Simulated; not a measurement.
## Na$_{3}$ClO: a film clamped to a substrate

All numbers below come from DFT PBEsol, scalar-relativistic, plane waves, PAW. The runs took a 420 eV cutoff, a Γ-centred 6×6×6 mesh and Gaussian smearing (0.05 eV). No spin polarisation. Energies are free energies at this smearing, counted from the undisturbed cell; pressure is positive in compression.

Reference structure (as given, not relaxed at this level; it stands at -0.5 GPa, and it needn't be the usual structure):

```
Na Cl O
1.0
     4.49600    0.00000    0.00000
     0.00000    4.49600    0.00000
     0.00000    0.00000    4.49600
Na Cl O
3 1 1
Direct
  0.50000 0.00000 0.00000
  0.00000 0.50000 0.00000
  0.00000 0.00000 0.50000
  0.50000 0.50000 0.50000
  0.00000 0.00000 0.00000
```

The cell (5 atoms, V0 = 90.88 Å³) is strained by p along both x and y and by q along z, fractional coordinates fixed. τp = (1/V0) ∂E/∂p = (σxx + σyy)(1 + p)(1 + q) and τq = (1/V0) ∂E/∂q = σzz(1 + p)², with tension positive.

```csv
p,q,ΔE (meV/atom),τp (GPa),τq (GPa)
0.000,0.000,0.00,0.93,0.46
-0.025,0.000,3.99,-3.95,-0.28
0.025,0.000,8.22,4.71,1.13
0.000,-0.025,1.47,0.20,-1.59
0.000,0.025,3.64,1.61,2.03
```

Q: Get the second derivatives of the energy density.

A: Central differences give A = ∂τp/∂p = 173 GPa (C11 + C22 + 2 C12), C = ∂τq/∂q = 72 GPa (C33) and the cross term B = ∂τq/∂p = 28.2 GPa (C13 + C23); ∂τp/∂q = 28.2 GPa must equal B, and any difference shows higher-order terms. The ions are clamped. In a cubic crystal C11 = C = 72, C12 = B/2 = 14.1 GPa and A should be 2(C11 + C12) = 173 GPa; the bulk modulus is (C11 + 2 C12)/3 = 34 GPa.

Q: A film of this crystal grows with z along the normal on a substrate that imposes p. How does its thickness respond, and what does the misfit cost?

A: Count p and q from the stress-free cell. A free surface needs τq = 0, so q = −(B/C) p = -0.39 p. The energy density left is (A − B²/C) p²/2 = M p², with the biaxial modulus M = 81 GPa; a misfit of 1 % costs 0.92 meV/atom, against 0.98 meV/atom if the thickness were held.

At p = 0.050 the energies along q are 27.9 (q = -0.050), 23.7 (q = -0.025), 25.9 (q = 0.000), 33.0 (q = 0.025), 43.9 (q = 0.050) meV/atom.

Q: Does the linear rule hold at this misfit?

A: A parabola through the lowest point and its neighbours has its minimum at q = -0.021, 23.6 meV/atom. With the stress left in the starting cell, τp0 and τq0, linear elasticity gives q = −(τq0 + Bp)/C = -0.026 and E = V0(τp0 p + τq0 q + Ap²/2 + Bpq + Cq²/2)/N = 27.1 meV/atom. The energies differ by more than a tenth, so the quadratic law fails here: the gap holds the anharmonic part, with some error from the wide steps. Cubic terms also shift the vertex of so wide a parabola.

Run times: 25 of the runs behind this (PBEsol single point; inputs of 5 atoms) needed 1.6 to 4.1 s of wall time each (median 3.1 s), on one thread (processor not recorded). The program was a development build.
